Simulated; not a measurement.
**SrAl2S4: a ladder of calculations**

Cell of run 1: a Materials Project structure (computed, not necessarily an observed phase).

Space group Cccm (No. 66); a = 5.9309, b = 10.5462, c = 10.5869 Å.

```
site  Wyckoff  site symmetry       x       y       z
  Sr       4b            222  0.5000  0.0000  0.7500
  Al       8l            ..m  0.5011  0.7394  0.5000
  S7       8l            ..m  0.2659  0.9108  0.5000
 S11       8k            ..2  0.2500  0.7500  0.8389
```

One atom of each set is listed; the run and its k-mesh use a cell of 14 atoms with edges of 6.05, 6.05, 10.59 Å.

All runs are DFT with the program (plane waves and PAW, scalar-relativistic unless spin–orbit coupling is named, Γ-centred meshes, Fermi–Dirac smearing where given) in this cell.

Run 1: PBE, atoms as given; 420 eV, 6×6×3 k-points, smearing 0.02 eV.
Run 2: r2SCAN, atoms as given; 500 eV, 6×6×3 k-points, smearing 0.02 eV.
Run 3: PBE with spin–orbit coupling, atoms as given; 420 eV, 6×6×3 k-points, smearing 0.02 eV.

**Question.** What does each run give, and what moves the gradients most?

**Answer.** 

```
run  Sr V_zz (η)   S7 V_zz (η)  S11 V_zz (η)
  1  3.72 (0.32)  -4.64 (0.82)  -4.65 (0.74)
  2  3.61 (0.34)  -4.45 (0.82)  -4.44 (0.75)
  3  3.72 (0.32)  -4.64 (0.82)  -4.65 (0.74)
```

V_zz in 10²¹ V/m²; 3 of the 4 sets of like atoms are followed. Against run 1, the gradient tensors on these sites move by at most 0.25 in run 2 (S11), 0.00 in run 3. Taken one at a time, the functional (r2SCAN with its higher cutoff) moves the tensors on these sites by up to 0.25 (largest principal value of the change, on S11), spin–orbit coupling by 0.00.

In runs 1, 3 the atoms aren't at the calculated equilibrium (largest force 0.27, 0.28 eV/Å).

Cost: 3 timed runs behind this (inputs of 14 atoms) took 39 s to 7.4 min of wall time each, on one thread of Arm Neoverse V1. Launch command: `dft run input.yaml --threads 1 --pin off --max-ram 2560MiB --backend cpu --events-out ev --progress --plain --runs-dir out`. The hosts were shared, and the program was a development build.
